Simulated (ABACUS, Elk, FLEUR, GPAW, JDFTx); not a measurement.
# Equation of state of ZnS under PBEsol

Symmetry: F-43m, No. 216, cubic system. The conventional cell has a = 5.404 Å, b = 5.404 Å, c = 5.404 Å, α = 90.00°, β = 90.00°, γ = 90.00°. Zn (site symmetry -43m) has 4 S at 2.34 Å as nearest neighbours. S (site symmetry -43m) has 4 Zn at 2.34 Å as nearest neighbours.

The cell was scaled at fixed shape and fractions and run with ABACUS, PseudoDojo NC SR 0.4.1 PBEsol standard, plane waves, cutoff 1143 eV; PBEsol, k mesh 9 × 9 × 9 on the cell of 2 atoms, fermi-dirac occupations of 0.05 eV, no spin polarisation, no spin-orbit coupling. Energies are those that the program minimises, any entropy of the smearing included.

```csv
V (Å³/atom),energy over the lowest row (meV/atom)
18.5432,5.58
18.9377,0.64
19.3322,0.00
19.7268,?
20.1213,9.84
20.5158,19.56
20.9104,32.01
```

Q: Fit the third-order Birch-Murnaghan form, give V0, B0 and B′, and predict the energy left open.

A: With y = (V0/V)^(2/3), E = E0 + (9 V0 B0/16) [(y - 1)³ B′ + (y - 1)² (6 - 4y)]. Least squares through the rows shown give V0 = 19.1957 Å³/atom, E0 = -0.24 meV, B0 = 78.88 GPa (1 eV/Å³ = 160.218 GPa) and B′ = 4.48, with a largest miss of 0.01 meV. At V = 19.7268 the form with these constants gives 3.20 meV; the run gave 3.20 meV an atom. Other set-ups at this level, from all their volumes (Å³/atom, GPa): Elk, all-electron APW+lo, large basis: V0 19.216, B0 78.9; FLEUR, all-electron, FLAPW: V0 19.213, B0 78.84; GPAW, PAW data sets generated for this functional: V0 19.223, B0 79; JDFTx, PseudoDojo-SR-PBEsol-0.4.1-standard with smoothed tails: V0 19.196, B0 78.82. Measured volume: 19.78 Å³/atom at 300 K (a printed reference work), so the fit lies -3.0 % from it. The runs are for a static lattice.

Wall times with 2 atoms in the input, where recorded: PBEsol equation of state in GPAW, 99 s on one thread of AMD EPYC 7R43 (Zen 3). The hosts were shared with other jobs.
